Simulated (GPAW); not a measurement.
# CsAu (Pm-3m) in GPAW: a series of runs, part 2 of 2

GPAW 26.7.0. The steps go on from the part before.

### 3 Band structure, LDA

The input, run.py:

```python
from ase import Atoms
from ase.dft.bandgap import bandgap
from ase.io import write
from ase.units import GPa
from gpaw import GPAW, PW

atoms = Atoms(['Au', 'Cs'],
              cell=[[4.258, 0.0, 0.0],
                    [0.0, 4.258, 0.0],
                    [0.0, 0.0, 4.258]],
              scaled_positions=[[0.0, 0.0, 0.0],
                                [0.5, 0.5, 0.5]],
              pbc=True)

calc = GPAW(mode=PW(600),
            xc='LDA',
            kpts={'size': (6, 6, 6), 'gamma': True},
            occupations={'name': 'fermi-dirac', 'width': 0.05},
            nbands=20,
            convergence={'density': 1e-05, 'energy': 1e-05},
            maxiter=150,
            txt='gpaw.txt')
atoms.calc = calc
energy = atoms.get_potential_energy()
forces = atoms.get_forces()
stress = atoms.get_stress()
calc.write('gs.gpw')
write('result.traj', atoms)
print(f'Energy: {energy:.6f} eV')
print('Forces (eV/A):')
print(forces.round(4))
print('Stress (GPa):', (stress / GPa).round(3))
print('Fermi level:', round(calc.get_fermi_level(), 4), 'eV')
print(f'Gap: {bandgap(calc)[0]:.4f} eV, direct: {bandgap(calc, direct=True)[0]:.4f} eV')

path = atoms.cell.bandpath('GXMGRX,MR', npoints=100, eps=1e-4)
bs_calc = calc.fixed_density(kpts=path, symmetry='off', nbands=35,
                             convergence={'bands': 'CBM+6.0', 'eigenstates': 1e-6}, txt='bands.txt')
bs = bs_calc.band_structure()
bs.write('bs.json')
print(f'Gap on the path: {bandgap(bs_calc)[0]:.4f} eV')
```

Potentials or basis: the program's PAW data sets (release 1.2.1) made for this functional, pw.

Command:

```console
$ OMP_NUM_THREADS=1 python run.py
```

gpaw.txt:

```text
__  _  _
 | _ |_)|_||  |
 |__||  | ||/\| - 26.7.0

Input parameters:
  mode=PW(ecut=600.0),
  convergence={'density': 1e-05, 'energy': 1e-05},
  kpts=MonkhorstPack(size=(6, 6, 6), gamma=True),
  maxiter=150,
  nbands=20,
  occupations=Occupations(name='fermi-dirac', width=0.05),
  xc=XC(name='LDA')

Diagonalizing LCAO Hamiltonian
Converting LCAO to pw mode
    .---------.
   /|         |
  / |         |
 *  |         |
 |  |  Cs     |
 |  .---------.
 | /         /
 |/         /
 Au--------*

Atoms  # Å, Bohr magnetons
|   | symbol |        x |        y |        z |    initial magnetic moments |
|---|--------|----------|----------|----------|-----------------------------|
| 0 |     Au | 0.000000 | 0.000000 | 0.000000 | ( 0.0000,  0.0000,  0.0000) |
| 1 |     Cs | 2.129000 | 2.129000 | 2.129000 | ( 0.0000,  0.0000,  0.0000) |

Unit cell  # Å
| periodic |        x |        y |        z |  lengths |    angles |
|----------|----------|----------|----------|----------|-----------|
|      yes | 4.258000 | 0.000000 | 0.000000 | 4.258000 | 90.000000 |
|      yes | 0.000000 | 4.258000 | 0.000000 | 4.258000 | 90.000000 |
|      yes | 0.000000 | 0.000000 | 4.258000 | 4.258000 | 90.000000 |

Number of symmetries: 48
Symmetry operations  # r_c * U_cc + t_c -> r_c
|    | kind |            matrix            |
|----|------|------------------------------|
|  0 |  E   |  1, 0, 0,  0, 1, 0,  0, 0, 1 |
|  1 |  σ   |  1, 0, 0,  0, 1, 0,  0, 0,-1 |
|  2 |  σ   |  1, 0, 0,  0, 0, 1,  0, 1, 0 |
|  3 |  C4  |  1, 0, 0,  0, 0, 1,  0,-1, 0 |
|  4 |  C4  |  1, 0, 0,  0, 0,-1,  0, 1, 0 |
|  5 |  σ   |  1, 0, 0,  0, 0,-1,  0,-1, 0 |
|  6 |  σ   |  1, 0, 0,  0,-1, 0,  0, 0, 1 |
[... 176 lines left out ...]
|iter:   1| |   -6.058512 | -0.38 |       |
|iter:   2| |   -6.002245 | -2.70 | -1.21 |
|iter:   3| |   -5.703692 | -1.95 | -1.24 |
|iter:   4| |   -5.694848 | -3.50 | -1.95 |
|iter:   5| |   -5.693830 | -4.05 | -2.26 |
|iter:   6| |   -5.693703 | -4.91 | -2.74 |
|iter:   7| |   -5.693704c| -6.25 | -3.39 |
|iter:   8| |   -5.693704c| -7.52c| -4.11 |
|iter:   9| |   -5.693704c| -7.67c| -4.89 |
|iter:  10| |   -5.693704c| -8.55c| -5.46c|

Converged in 10 steps
Energy contributions relative to reference atoms: (reference = -727947.838201)

Energy contributions:
  Kinetic:          -9.720062
  Coulomb:           8.259618
  Zero:              0.070722
  External:          0.000000
  Xc:               -4.303979
  Entropy:          -0.000004
  Spinorbit:         0.000000
  ----------------------------
  Free energy:      -5.693706
  Extrapolated:     -5.693704

dipole moment: (-14.777566, -14.777566, -14.777566)  # |e|*Ang

Fermi level: 4.388
Eigenvalues  # (at kpt = [0.000, 0.000, 0.000])
| band index |      eig [eV] | occ [0-2] |
|------------|---------------|-----------|
|          0 |       -17.404 |     2.000 |
|        ... |               |           |
|          2 |        -3.920 |     2.000 |
|          3 |        -3.920 |     2.000 |
|          4 |         0.895 |     2.000 |
|          5 |         1.489 |     2.000 |
|          6 |         1.489 |     2.000 |
|          7 |         1.910 |     2.000 |
[... 8 lines left out ...]
|         16 |        12.288 |     0.000 |
|         17 |        12.288 |     0.000 |
|        ... |               |           |
|         19 |        16.073 |     0.000 |

Gap: 0.830 eV
Transition (v -> c):
  (s=0, k=19, n=9, [0.50, 0.50, 0.50]) -> (s=0, k=10, n=10, [0.50, 0.00, 0.00])
Direct/indirect transitions are different
Direct gap: 1.499 eV
Transition at: (s=0, k=19, n=9, [0.50, 0.50, 0.50])

Forces  # eV/Ang
|        x |        y |        z |
|----------|----------|----------|
|  0.00000 |  0.00000 |  0.00000 |  # Au   0
| -0.00000 | -0.00000 | -0.00000 |  # Cs   1

Stress tensor  # eV/Ang^3
|        x |        y |        z |
|----------|----------|----------|
| 0.012711 | 0.000000 | 0.000000 |
| 0.000000 | 0.012711 | 0.000000 |
| 0.000000 | 0.000000 | 0.012711 |

# Writing to gs.gpw (mode='')
```

bands.txt:

```text
Diagonalizing LCAO Hamiltonian
Converting LCAO to pw mode
convergence criteria:
- Maximum integral of absolute [eigenst]ate change: 1e-06 eV^2 / valence electron
maximum number of iterations: 150

SCF iterations
|iter     | |      energy | eigst |  dens |
|---------|-|-------------|-------|-------|
|iter:   1| |             | +0.68 |       |
[... 106 lines left out ...]
         [0.5       , 0.5       , 0.23076923],
         [0.5       , 0.5       , 0.26923077],
         [0.5       , 0.5       , 0.30769231],
         [0.5       , 0.5       , 0.34615385],
         [0.5       , 0.5       , 0.38461538],
         [0.5       , 0.5       , 0.42307692],
         [0.5       , 0.5       , 0.46153846],
         [0.5       , 0.5       , 0.5       ]])),
  maxiter=150,
  nbands=35,
  occupations=Occupations(name='fermi-dirac', width=0.05),
  symmetry=Symmetry(point_group=False, time_reversal=False),
  xc=XC(name='LDA')
```

It took 2.4 min on 1 thread of Intel Xeon at 2.50GHz (Skylake/Cascade Lake), shared host; peak memory 0.39 GiB.

What came out:

```yaml
Free_energy: -5.6937 eV
Pressure: -2.0 GPa
Band_gap_on_the_k_mesh: 0.83 eV, indirect (least direct gap 1.50 eV)
Band_gap_along_the_path: 0.83 eV, indirect (least direct gap 1.50 eV)
```

Levels at the corners of the path, in eV from the valence-band top:
```
point  band 8  band 9  band 10  band 11  band 12  band 13
    Γ   -2.09   -2.09    -2.09     3.96     3.96     6.50
    X   -2.07   -2.06    -0.89     0.83     3.95     4.44
    M   -2.26   -1.87    -1.17     3.49     3.49     4.38
    Γ   -2.09   -2.09    -2.09     3.96     3.96     6.50
    R   -1.86   -1.86     0.00     1.50     1.50     1.50
    X   -2.07   -2.06    -0.89     0.83     3.95     4.44
    M   -2.26   -1.87    -1.17     3.49     3.49     4.38
    R   -1.86   -1.86     0.00     1.50     1.50     1.50
```

Caveat: with these Cu and Au data sets, volumes or pressures lay over 1.5 % or 2 GPa off other programs in two to four cells of ten; spin-orbit coupling is left out, which moves the levels of the heavy elements. Expect the measured gap to be larger: semilocal functionals such as LDA lack the derivative discontinuity.

### 4 Equation of state, LDA

The input, run.py:

```python
from ase import Atoms
from ase.eos import EquationOfState
from ase.io import Trajectory
from ase.units import GPa
from gpaw import GPAW, PW

atoms = Atoms(['Au', 'Cs'],
              cell=[[4.258, 0.0, 0.0],
                    [0.0, 4.258, 0.0],
                    [0.0, 0.0, 4.258]],
              scaled_positions=[[0.0, 0.0, 0.0],
                                [0.5, 0.5, 0.5]],
              pbc=True)

traj = Trajectory('eos.traj', 'w')
volumes, energies = [], []
for x in [0.94, 0.96, 0.98, 1.0, 1.02, 1.04, 1.06]:
    a = atoms.copy()
    a.set_cell(atoms.cell * x**(1 / 3), scale_atoms=True)
    calc = GPAW(mode=PW(600),
                xc='LDA',
                kpts={'size': (6, 6, 6), 'gamma': True},
                occupations={'name': 'fermi-dirac', 'width': 0.05},
                nbands=20,
                convergence={'density': 1e-05, 'energy': 1e-05},
                maxiter=150,
                txt=f'eos-{x:.2f}.txt')
    a.calc = calc
    energies.append(a.get_potential_energy(force_consistent=True))
    volumes.append(a.get_volume())
    p = -a.get_stress()[:3].mean() / GPa
    calc.write(f'eos-{x:.2f}.gpw')
    traj.write(a)
    print(f'{x:.2f} {volumes[-1]:10.4f} A^3 {energies[-1]:14.6f} eV {p:9.3f} GPa', flush=True)

v0, e0, B = EquationOfState(volumes, energies, eos='birchmurnaghan').fit()
print(f'V0 = {v0:.4f} A^3, E0 = {e0:.6f} eV, B0 = {B / GPa:.2f} GPa')
```

Command:

```console
$ OMP_NUM_THREADS=1 python run.py
```

Wall time 2.5 min (1 thread of Intel Xeon at 2.50GHz (Skylake/Cascade Lake), shared host); peak memory 0.25 GiB.

The run converged. Its results:

```
Equilibrium volume : 33.51 Å³/atom (rough: see the caveat)
Bulk modulus       : 21 GPa (rough)
```

Energy against volume, from the lowest point:
| volume (Å³/atom) | energy (meV/atom) |
| --- | --- |
| 36.284 | 0.00 |
| 37.056 | 7.09 |
| 37.828 | 15.36 |
| 38.600 | 24.64 |
| 39.372 | 34.79 |
| 40.144 | 45.69 |
| 40.916 | 57.22 |

Caveat: with these Cu and Au data sets, volumes or pressures lay over 1.5 % or 2 GPa off other programs in two to four cells of ten; the minimum lies near or beyond the end of the volumes run. The run has no spin-orbit coupling, so splittings on Au, Cs are missing.

### 5 Overview

| task | level | potentials or basis | band path | band points | gap on the mesh (eV) | pressure (GPa) |
| --- | --- | --- | --- | --- | --- | --- |
| band structure | PBEsol | PAW data sets generated in the run's folder for this functional, pw | GXMGRX,MR | 100 | 0.83 | -0.7 |
| band structure | LDA | the program's PAW data sets (release 1.2.1) made for this functional, pw | GXMGRX,MR | 100 | 0.83 | -2.0 |
| equation of state | LDA | the program's PAW data sets (release 1.2.1) made for this functional, pw | - | - | - | - |

Alike in all rows: no spin polarisation; cell as given; k mesh 6 × 6 × 6; cutoff (eV) 600; smearing fermi-dirac 0.05 eV.

Caveats: with these Cu and Au data sets, volumes or pressures lay over 1.5 % or 2 GPa off other programs in two to four cells of ten; spin-orbit coupling is left out, which moves the levels of the heavy elements (some runs); the minimum lies near or beyond the end of the volumes run (some runs).

Absolute energies hang on the potentials; compare differences alone.
